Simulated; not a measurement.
# TiPd: the effect of functional

TiPd:

```
CELL_PARAMETERS angstrom
2.77667 0.00000 0.00000
0.00000 2.77667 0.00000
0.00000 0.00000 3.81352
ATOMIC_POSITIONS crystal
Pd 0.50000 0.50000 0.50000
Ti 0.00000 0.00000 0.00000
```

The cell comes from a database or a generator and needn't be the stable form of this composition.

The cell isn't the ideal one: volume scaled by 0.96.

Alike in all runs:

* Program: an electronic-structure code
* Task: single point
* Potentials or basis: built-in PAW
* k mesh: 9 × 9 × 7
* Occupations: fermi-dirac, width 0.05 eV
* Spin: no spin polarisation

```tsv
functional	cutoff	pressure (GPa)
LDA	420 eV (not typed: the program's choice for these potentials)	-2.4
PBEsol	420 eV (not typed: the program's choice for these potentials)	3.1
r2SCAN	500 eV (not typed: the program's choice for these potentials)	?
```

Question: What does the run with functional r2SCAN give?

Answer: Pressure 7.4 GPa.

Caveats: the PAW data sets come from PBE, with cores solved anew for the run's functional, which leaves a small shift of forces and pressure.

Wall-clock times with 2 atoms in the input: LDA single point, 1.9 s; PBEsol single point, 2.4 s; r2SCAN single point, 4.3 s. They ran on one thread of Intel Xeon at 2.3 GHz. This isn't a like-for-like benchmark. The hosts were shared, and the program was a development build.
